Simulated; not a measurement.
Start of a relaxation, 1 CCl4 a cell, upright, over a top Ta site (Ta, Fm-3m (No. 225), (1 1 1) face):

```
CELL_PARAMETERS angstrom
5.91368 0.00000 0.00000
-2.95684 5.12140 0.00000
0.00000 0.00000 25.71790
ATOMIC_POSITIONS crystal
Ta 0.33333 0.16667 0.31107
Ta 0.33333 0.66667 0.31107
Ta 0.83333 0.16667 0.31107
Ta 0.83333 0.66667 0.31107
Ta 0.66667 0.33333 0.40584
Ta 0.66667 0.83333 0.40584
Ta 0.16667 0.33333 0.40584
Ta 0.16667 0.83333 0.40584
Ta 0.00000 0.50000 0.50061
Ta 0.00000 0.00000 0.50061
Ta 0.50000 0.50000 0.50061
Ta 0.50000 0.00000 0.50061
Cl 0.55542 0.17302 0.69160
C 0.83975 0.48546 0.68526
Cl 0.05424 0.53829 0.73817
Cl 0.00000 0.50000 0.62582
Cl 0.74938 0.73056 0.68547
```

Method: DFT PBE+D3(BJ), scalar-relativistic, plane waves, PAW. Settings: cutoff 420 eV, Γ-centred mesh 4×4×1 on the computed 17-atom cell, Gaussian smearing of 0.10 eV; no spin polarisation. The cell repeats along c with a dipole correction in the vacuum.

Atoms 1, 2, 3, 4 (counted from 1) are held. The cell is fixed. Force threshold 0.04 eV/Å.

```tsv
step	E − E_final (eV)	largest force (eV/Å)
1	5.207	0.538
2	5.125	0.464
3	5.034	0.548
4	4.876	0.865
5	4.641	1.116
6	4.454	1.342
7	4.102	0.703
8	3.708	0.718
9	3.197	0.634
10	2.812	0.481
11	2.624	0.521
12	2.384	0.346
13	2.162	0.240
14	1.985	0.165
15	1.901	0.186
16	1.870	0.190
17	1.769	0.293
18	1.717	0.428
19	1.669	0.173
20	1.620	0.210
21	1.559	0.366
22	1.476	0.626
23	1.341	1.008
24	1.108	1.356
25	0.793	1.189
26	0.514	0.620
27	0.365	0.399
28	0.274	0.171
29	0.216	0.168
30	0.158	0.138
```

Q: What is the final structure?

A:
```yaml
crystal:
  lattice:
    - [5.91368, 0.00000, 0.00000]
    - [-2.95684, 5.12140, 0.00000]
    - [0.00000, 0.00000, 25.71790]
  atoms:
    - { symbol: Ta, position: [0.33333, 0.16667, 0.31107] }
    - { symbol: Ta, position: [0.33333, 0.66667, 0.31107] }
    - { symbol: Ta, position: [0.83333, 0.16667, 0.31107] }
    - { symbol: Ta, position: [0.83333, 0.66667, 0.31107] }
    - { symbol: Ta, position: [0.58271, 0.16651, 0.40365] }
    - { symbol: Ta, position: [0.58420, 0.66725, 0.40389] }
    - { symbol: Ta, position: [0.08213, 0.16555, 0.40399] }
    - { symbol: Ta, position: [0.08357, 0.66575, 0.40353] }
    - { symbol: Ta, position: [0.83660, 0.41725, 0.49850] }
    - { symbol: Ta, position: [0.83284, 0.91569, 0.49866] }
    - { symbol: Ta, position: [0.33446, 0.41711, 0.49844] }
    - { symbol: Ta, position: [0.33489, 0.91819, 0.49548] }
    - { symbol: Cl, position: [0.32305, 0.88138, 0.59437] }
    - { symbol: C, position: [0.32829, 0.10162, 0.64512] }
    - { symbol: Cl, position: [0.25303, 0.92800, 0.70254] }
    - { symbol: Cl, position: [0.99787, 0.24476, 0.57206] }
    - { symbol: Cl, position: [0.66918, 0.57721, 0.57179] }
```

The end is the local minimum or symmetric point that this start leads to. The slab is only 4.8 Å thick, so the energy isn't converged with thickness.

Spin–orbit coupling is left out, which can shift energies with elements as heavy as these.

The reference crystal is the fcc form of Ta, which isn't its usual structure.

Cost: 1 run of about 92 core-minutes, on Arm Neoverse V1 (shared hosts).